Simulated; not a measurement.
Where the states of SrN₂ lie

```cif
data_structure
_symmetry_space_group_name_H-M 'I4/mmm'
_symmetry_Int_Tables_number 139
_cell_length_a 3.8110
_cell_length_b 3.8110
_cell_length_c 6.2901
_cell_angle_alpha 90.000
_cell_angle_beta 90.000
_cell_angle_gamma 90.000
_cell_volume 91.36
loop_
_atom_site_label
_atom_site_type_symbol
_atom_site_symmetry_multiplicity
_atom_site_Wyckoff_symbol
_atom_site_fract_x
_atom_site_fract_y
_atom_site_fract_z
_atom_site_occupancy
Sr1 Sr 2 a 0.00000 0.00000 0.00000 1
N1 N 4 e 0.50000 0.50000 0.09929 1
```

The runs use the primitive cell with vectors (-1.906, 1.906, 3.145), (1.906, -1.906, 3.145), (1.906, 1.906, -3.145) Å, to which the k mesh refers.

It takes space group I4/mmm (No. 139, tetragonal). Conventional cell: a = 3.811 Å, b = 3.811 Å, c = 6.290 Å, α = 90.00°, β = 90.00°, γ = 90.00°. Sr (site symmetry 4/mmm) is surrounded by 10 N at 2.52 to 2.77 Å. Around N (site symmetry 4mm) lie 1 N at 1.25 Å.

The cell is the one relaxed in the Materials Project (mp-10564), not relaxed further here; entries there can be hypothetical.

These are results of an electronic-structure code, DFT, PBE, all-electron LAPW, scalar-relativistic, not measurements.

The runs use a Γ-centred 12×12×12 k mesh, Fermi–Dirac smearing of 0.08 eV, basis error target 1 meV/atom, no spin polarisation.

States per eV and cell, averaged over 0.4 eV, from -11.0 to 4.4 eV, with energies (bin centres) from the Fermi level; empty bins are left out. 

| E (eV) | total |
| --- | --- |
| -10.9 | 1.45 |
| -10.5 | 2.71 |
| -10.1 | 0.85 |
| -7.7 | 0.06 |
| -7.3 | 2.32 |
| -6.9 | 3.79 |
| -6.5 | 4.49 |
| -6.1 | 2.94 |
| -5.7 | 1.40 |
| -2.5 | 0.10 |
| -2.1 | 0.31 |
| -1.7 | 0.49 |
| -1.3 | 0.72 |
| -0.9 | 1.06 |
| -0.5 | 1.20 |
| -0.1 | 1.49 |
| 0.3 | 2.10 |
| 0.7 | 1.80 |
| 1.1 | 0.87 |
| 1.5 | 0.20 |
| 1.9 | 0.25 |
| 2.3 | 0.34 |
| 2.7 | 0.46 |
| 3.1 | 0.62 |
| 3.5 | 0.92 |
| 3.9 | 1.23 |
| 4.3 | 1.31 |

The run behind this (3 atoms in its input) took 3.9 min (wall time) on one thread (processor not recorded). The program was a development build.
